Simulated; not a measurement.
Crystal: HgS.

```xyz
2
Lattice="0.0000 2.7908 2.7908 2.7908 0.0000 2.7908 2.7908 2.7908 0.0000" Properties=species:S:1:pos:R:3 pbc="T T T"
Hg    0.0000    0.0000    0.0000
S     2.7908    2.7908    2.7908
```

Measurements of this composition are mostly on another form, of space group No. 152.

Below is the output of the program for this cell. Logs are shortened: lines on timing, memory, paths and dates and some standing lists are left out, and cuts for length are marked.

```text
Warning: RAYON_NUM_THREADS=2 ignored (pool sized by the plan → 2); use --threads N
scf.n_extra_bands = 6 over 13 filled bands (N_el = 26.0): the run solves 19 bands
Engine: dft, x86_64-unknown-linux-gnu
Pseudopotentials: kind: paw
Pseudopotential: Hg, paw, valence charge 20, recommended cutoff 420 eV (normal), Hg.paw
Pseudopotential: S, paw, valence charge 6, recommended cutoff 420 eV (normal), S.paw
Functional definition: PBE
  parameter kappa = 0.804
  parameter beta = 0.06672455060314922
  exchange = pbe_x(kappa = kappa, mu = beta*pi^2/3)
  correlation = pbe_c(beta = beta)
Crystal: 2 atoms, lattice volume = 43.471 Å³
Basis set: ecut = 420 eV, 869 PW (Γ), exchange–correlation on 54×54×54 points (8 copies of the dense FFT grid, shifted against one another)
Bands: 19, of which v1, the nominal top of the filled ones, is band 13 counted from 1 (12 counted from 0)
Symmetry: 48 space group operations
Space group: Fm-3m (ITA 225), of the structure as read, at distance tolerance 3.5e-5 Å
k-points: 29 of 512
Non-local potential: Hg, projectors of the file, l = 0: 3, l = 1: 2, l = 2: 2, l = 3: 1
Non-local potential: S, projectors of the file, l = 0: 2, l = 1: 2, l = 2: 2
PAW form: soft (Blöchl's): semilocal exchange-correlation on the pseudo side does not see the compensation charge
PAW one-centre angular grid: Hg, 590 points (default); XC on 64 Gauss nodes
PAW one-centre angular grid: S, 110 points (default); XC on 64 Gauss nodes
Initial density: superposition of atomic densities (neutral atoms: chi_scale 0, normalization atom), corrected by the library's trained network
Initial wavefunctions: pseudopotential atomic-orbital guess
Functional: x = pbe(κ = 0.804, μ = 0.2195149727645171), c = pbe(β = 0.06672455060314922)
SCF iter   1: F=—  HF=-14715.463302 eV  |F-HF|=—  |Δ(HF+E_count)|=         —  Δρ=1.15e-3  dr2=9.26e-4  ethr=1.77e-3  ⟨swp⟩=5.2  Hψ=2596  notcnv=0  defer=1
preconditioner: auto → Kerker (q_TF=auto, 2.504 Å⁻¹)  [metal: Δε(μ)=0.071 eV  Ē_g=13.204 eV  σ=0.050 eV  W_gap=0.34  n_scr=14 (ndim 8)  ℏωp=23.9 eV  f_vac=0.009  D(μ)=1.18/eV (n_scr^D=8)]
SCF iter   2: F=—  HF=-14715.464046 eV  |F-HF|=—  |Δ(HF+E_count)|=   7.44e-4  Δρ=7.19e-4  dr2=3.47e-4  ethr=3.56e-6  ⟨swp⟩=2.0  Hψ=986  notcnv=0  defer=23
SCF iter   3: F=—  HF=-14715.464020 eV  |F-HF|=—  |Δ(HF+E_count)|=   2.60e-5  Δρ=1.73e-4  dr2=8.42e-6  ethr=1.34e-6  ⟨swp⟩=2.0  Hψ=742  notcnv=0  defer=23
SCF iter   4: F=—  HF=-14715.464044 eV  |F-HF|=—  |Δ(HF+E_count)|=   2.33e-5  Δρ=5.98e-5  dr2=1.37e-6  ethr=3.24e-8  ⟨swp⟩=2.2  Hψ=788  notcnv=0  defer=23
SCF iter   5: F=—  HF=-14715.464045 eV  |F-HF|=—  |Δ(HF+E_count)|=   9.35e-7  Δρ=1.79e-5  dr2=1.81e-7  ethr=5.27e-9  ⟨swp⟩=2.6  Hψ=818  notcnv=0  defer=23
SCF iter   6: F=-14715.464045 eV  HF=-14715.464045 eV  |F-HF|=1.46e-8  |Δ(HF+E_count)|=   1.20e-7  Δρ=4.63e-6  dr2=1.36e-8  ethr=3.85e-10  ⟨swp⟩=7.8  Hψ=2459  notcnv=0
SCF 1 converged in 6 iterations: F = -14715.464045 eV  dr2 = 1.36e-8
  greatest PAW one-centre occupation: 1.000 electrons in one spin orbital (limit 2), on the Hg atom at site 0 (counted from 0), in its partial waves of l = 0
NSCF: frozen V_eff on 142 k-points
SCF converged after 6 iterations
Free energy (F): -14715.464045 eV
Harris-Foulkes:  -14715.464045 eV  (|F-HF|=1.46e-8)
Internal energy: -14715.455174 eV  (E = F + TS)
E sigma→0 (E₀):  -14715.459609 eV
Entropy (-TS):   -0.008871 eV (-4.435 meV/atom)
Fermi energy:    10.248886 eV
--- Per-component energies (eV) ---
  E_band       = -437.860167
  E_kinetic    = 707.588369
  E_local      = -3043.314103  (includes V_loc(G=0)·N_el)
  E_nonlocal   = 102.504320
  E_hartree    = 1294.472845
  E_xc         = -316.121499
  E_vxc        = -347.918587  (∫ρ·V_xc dr)
  E_paw        = -10544.637054  (= ΣΔE_a)
  E_vpaw       = -445.671430  (= ΣTr[D̂ρ^β])
  E_aug_tail   = 0.000934  (compensation charges beyond the density's cutoff)
  E_ewald      = -2915.948986
  E_smearing   = -0.008871  (= −TS)
  E_closure    = -0.000000  (closes the sum)
  Σ components = -14715.464045   (vs F -14715.464045, Δ=0.00e0)
--- Forces (eV/Å), atoms counted from 1 ---
  atom   1  Hg     0.00000000     0.00000000     0.00000000
  atom   2  S      0.00000000     0.00000000     0.00000000
  max |Σ_I F_I| component: 8.55e-30 eV/Å
--- Stress (GPa, compression-positive) ---
       -0.610031      -0.000000      -0.000000
        0.000000      -0.610031       0.000000
        0.000000       0.000000      -0.610031
  P = ⅓ Tr σ = -0.6100 GPa (-6.100 kbar)
--- Band table (eV; the first three rows and the last of 29) ---
  k-point 0: bands = ["-103.8297", "-52.2988", "-52.2988", "-52.2988", "-2.9015", "4.0894", "4.0894", "4.0894", "4.0939", "4.0939", "9.0105", "9.0105", "9.0105", "9.3715", "19.7904", "19.7904", "19.7904", "21.0343", "21.1961"]
  k-point 1: bands = ["-103.8297", "-52.2991", "-52.2989", "-52.2989", "-2.7700", "3.9974", "3.9974", "4.0508", "4.1351", "4.1351", "7.5462", "9.1977", "9.1977", "10.9030", "18.1744", "19.1408", "19.1408", "20.5933", "20.5933"]
  k-point 2: bands = ["-103.8297", "-52.2997", "-52.2990", "-52.2990", "-2.4177", "3.7861", "3.7861", "3.8681", "4.2467", "4.2467", "6.2559", "9.6538", "9.6538", "12.3937", "16.3267", "17.5526", "17.5526", "20.7284", "21.0312"]
  k-point 28: bands = ["-103.8297", "-52.3000", "-52.3000", "-52.2995", "-1.8395", "3.7185", "4.0292", "4.0292", "4.5165", "4.9034", "6.6763", "7.0329", "7.0329", "12.3983", "16.5625", "17.5987", "17.5987", "22.6388", "22.6388"]
```

**Question.** What input gives this log?

**Answer.** Band structure with PBE, no spin polarisation. The files as run (others can give the same):

input.yaml
```yaml
crystal:
  lattice:
    - [0.0, 2.790765, 2.790765]
    - [2.790765, 0.0, 2.790765]
    - [2.790765, 2.790765, 0.0]
  atoms:
    - { symbol: Hg, position: [0.0, 0.0, 0.0] }
    - { symbol: S, position: [0.5, 0.5, 0.5] }
hamiltonian:
  xc: pbe
  pseudopotentials: { kind: paw }
kpoints:
  mp_grid: { grid: [8, 8, 8] }
  band_path:
    path:
      - [[0.0, 0.0, 0.0], [0.5, 0.0, 0.5], [0.5, 0.25, 0.75], [0.375, 0.375, 0.75], [0.0, 0.0, 0.0], [0.5, 0.5, 0.5], [0.625, 0.25, 0.625], [0.5, 0.25, 0.75], [0.5, 0.5, 0.5], [0.375, 0.375, 0.75]]
      - [[0.625, 0.25, 0.625], [0.5, 0.0, 0.5]]
    npoints: 14
scf:
  occupations: { method: fermi_dirac, width: 0.05 }
  n_extra_bands: 6
output:
  forces: true
  stress: true
  eigenvalues: true
  fatbands: false
```

Potentials or basis: built-in PAW.
The run is started by
```console
$ dft run input.yaml --threads 2 --pin off --max-ram 5632MiB --backend cpu --events-out ev --progress --plain --runs-dir out
```

Caveat: spin-orbit coupling is left out, which moves the levels of the heavy elements.

The PBE band structure behind this (2 atoms in its input) took 1.7 s (wall time) on 2 threads of AMD EPYC 7R43 (Zen 3), with a peak memory of 0.38 GiB. The host was shared, and the program was a development build.
